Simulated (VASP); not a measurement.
# SmCu (Pm-3m) in VASP: a series of runs, part 2 of 2

VASP 6.6.1. The steps go on from the part before.

## 4. Single point, PBE, collinear spin, ferromagnetic start

INCAR reads:

```
SYSTEM = SmCu
PREC     = Accurate       ! precision mode
ENCUT    = 460            ! plane-wave cutoff, eV
EDIFF    = 1E-6           ! SCF threshold, eV
ISMEAR   = 1              ! smearing method
SIGMA    = 0.1            ! smearing width, eV
LREAL    = .FALSE.        ! projectors in reciprocal space
LASPH    = .TRUE.         ! aspherical terms in the spheres
NELM     = 100            ! most SCF steps
ALGO     = Normal         ! electronic algorithm
ISIF     = 2              ! what is computed and relaxed
LWAVE    = .FALSE.        ! write WAVECAR
LCHARG   = .FALSE.        ! write CHGCAR
ISPIN    = 2              ! spin polarisation
MAGMOM   = 5 0.6          ! initial moments
LORBIT   = 11             ! projections on sites
LMAXMIX  = 6              ! l up to which the mixer works
GGA      = PE             ! functional
ADDGRID  = .FALSE.
```

KPOINTS reads:

```
Automatic mesh
0
G
  14 14 14
  0 0 0
```

POSCAR reads:

```
SmCu
1.0
    3.5215754400      0.0000000000      0.0000000000
    0.0000000000      3.5215754400      0.0000000000
    0.0000000000      0.0000000000      3.5215754400
Sm Cu
1 1
Direct
    0.5000000000      0.5000000000      0.5000000000
    0.0000000000      0.0000000000      0.0000000000
```

Potentials or basis: VASP PAW PBE potentials, release 64 (Sm_3, Cu_pv), 4f in core.

Started as:

```sh
$ cat potpaw_PBE.64/Sm_3/POTCAR potpaw_PBE.64/Cu_pv/POTCAR > POTCAR
$ mpirun -np 1 vasp_std > vasp.out
```

OUTCAR:

```text
SYSTEM = SmCu
   PREC = Accurate
   ENCUT = 460
   EDIFF = 1E-6
   ISMEAR = 1
   LREAL = .FALSE.
   LASPH = .TRUE.
   NELM = 100
   ISIF = 2
   ISPIN = 2
   LORBIT = 11
   GGA = PE

 Found    120 irreducible k-points:

 Following reciprocal coordinates:
            Coordinates               Weight
  0.000000  0.000000  0.000000      1.000000
  0.071429  0.000000  0.000000      6.000000
  0.142857  0.000000  0.000000      6.000000
  0.214286  0.000000  0.000000      6.000000
  0.285714  0.000000  0.000000      6.000000
  0.357143  0.000000  0.000000      6.000000
   k-points           NKPTS =    120   k-points in BZ     NKDIM =    120   number of bands    NBANDS=     21
   number of dos      NEDOS =    301   number of ions     NIONS =      2
   total plane-waves  NPLWV =  21952
   dimension x,y,z NGX =    28 NGY =   28 NGZ =   28
   dimension x,y,z NGXF=    56 NGYF=   56 NGZF=   56
   ions per type =               1   1
   NGX,Y,Z   is equivalent  to a cutoff of  13.22, 13.22, 13.22 a.u.
   NGXF,Y,Z  is equivalent  to a cutoff of  26.44, 26.44, 26.44 a.u.
 SYSTEM =  SmCu
   PREC   = accura    normal or accurate (medium, high low for compatibility)
   ISTART =      0    job   : 0-new  1-cont  2-samecut
   ICHARG =      2    charge: 1-file 2-atom 10-const
   ISPIN  =      2    spin polarized calculation?
   LNONCOLLINEAR =      F non collinear calculations
   LSORBIT =      F    spin-orbit coupling
   LASPH  =      T    aspherical Exc in radial PAW
   ENCUT  =  460.0 eV  33.81 Ry    5.81 a.u.   6.16  6.16  6.16*2*pi/ulx,y,z
   NELM   =    100;   NELMIN=  2; NELMDL= -5     # of ELM steps
   EDIFF  = 0.1E-05   stopping-criterion for ELM
   LREAL  =      F    real-space projection
   EDIFFG = 0.1E-04   stopping-criterion for IOM
   NSW    =      0    number of steps for IOM
   IBRION =     -1    ionic relax: 0-MD 1-quasi-New 2-CG
   NFREE  =      0    steps in history (QN), initial steepest desc. (CG)
   ISIF   =      2    stress and relaxation
   ISYM   =      2    0-nonsym 1-usesym 2-fastsym
   POTIM  = 0.5000    time-step for ionic-motion
   TEBEG  =    0.0;   TEEND  =   0.0 temperature during run
   PSTRESS=    0.0 pullay stress
   NELECT =      28.0000    total number of electrons
   NUPDOWN=      -1.0000    fix difference up-down
[... 35 lines left out ...]
  free energy    TOTEN  =        -8.76948182 eV

  energy without entropy =       -8.77091735  energy(sigma->0) =       -8.76996033

 E-fermi :   4.3683     XC(G=0): -10.8940

 val. band max:        4.3634658019   @ k =   0.2857   0.2857   0.2857
 cond. band min:       4.3874618424   @ k =   0.2857   0.1429   0.1429
 fundamental gap:      0.0239960405
 Fermi energy:         4.3682975484

 spin component 1

 k-point     1 :       0.0000    0.0000    0.0000
  band No.  band energies     occupation
      1     -65.7746      1.00000
      2     -65.7746      1.00000
      3     -65.7746      1.00000
      4     -36.7891      1.00000
      5     -15.9372      1.00000
      6     -15.9372      1.00000
[... 133 lines left out ...]
     20      13.4903      0.00000
     21      14.8931      0.00000

 [... further k-points ...]

 spin component 2

 k-point     1 :       0.0000    0.0000    0.0000
  band No.  band energies     occupation
      1     -65.7743      1.00000
      2     -65.7743      1.00000
      3     -65.7743      1.00000
      4     -36.7891      1.00000
      5     -15.9373      1.00000
      6     -15.9373      1.00000
[... 133 lines left out ...]
     20      13.4902      0.00000
     21      14.8931      0.00000

 [... further k-points ...]

------------------------ aborting loop because EDIFF is reached ----------------------------------------

  FORCE on cell =-STRESS in cart. coord.  units (eV):
  Direction    XX          YY          ZZ          XY          YZ          ZX
  --------------------------------------------------------------------------------------
  -------------------------------------------------------------------------------------
  Total        0.3986488      0.3986488      0.3986488      0.0000000     -0.0000000     -0.0000000
  in kB       14.6248023     14.6248023     14.6248023      0.0000000     -0.0000000     -0.0000000
  external PRESSURE =      14.6248023 kB  Pullay stress =       0.0000000 kB

 VOLUME and BASIS-vectors are now :
 -----------------------------------------------------------------------------
  energy-cutoff  :      460.00
  volume of cell :       43.67
      direct lattice vectors                 reciprocal lattice vectors
     3.521575440  0.000000000  0.000000000     0.283963816  0.000000000  0.000000000
     0.000000000  3.521575440  0.000000000     0.000000000  0.283963816  0.000000000
     0.000000000  0.000000000  3.521575440     0.000000000  0.000000000  0.283963816

 POSITION                                       TOTAL-FORCE (eV/Angst)
 -----------------------------------------------------------------------------------
      1.76079      1.76079      1.76079         0.000000      0.000000      0.000000
      0.00000      0.00000      0.00000         0.000000      0.000000      0.000000
 -----------------------------------------------------------------------------------
    total drift:                               -0.000000      0.000000     -0.000000

  FREE ENERGIE OF THE ION-ELECTRON SYSTEM (eV)
  ---------------------------------------------------
  free  energy   TOTEN  =        -8.7694818163 eV

  energy  without entropy=       -8.7709173515  energy(sigma->0) =       -8.76996033

 total charge

# of ion       s       p       d       tot
------------------------------------------
    1        2.207   5.919   0.935   9.061
    2        0.368   6.134   8.831  15.333
--------------------------------------------------
tot          2.575  12.053   9.766  24.394

 magnetization (x)

# of ion       s       p       d       tot
------------------------------------------
    1       -0.000  -0.000  -0.000  -0.000
    2        0.000  -0.000   0.000   0.000
--------------------------------------------------
tot          0.000  -0.000   0.000   0.000
```

These settings aren't checked as converged: the numbers below hold their error.

Results:

| Property | Result |
| --- | --- |
| Free energy | -8.7695 eV |
| Pressure | 1.5 GPa |
| Band gap on the k mesh | none (metal or under the smearing width) |
| Net moment | 0.00 μB per cell |
| Valence electrons inside the program's atomic spheres | Sm 9.06; Cu 15.33 |

Caveat: the cutoff is under 1.25 times the usual one of these potentials, so pressure, stress and relaxed cells hold a basis-set (Pulay) error; the magnetic or orbital state may not be the lowest; spin-orbit coupling is left out, which moves the levels of the heavy elements; the 4f electrons are frozen in the core as for a trivalent ion, so they carry no moment and show no levels.
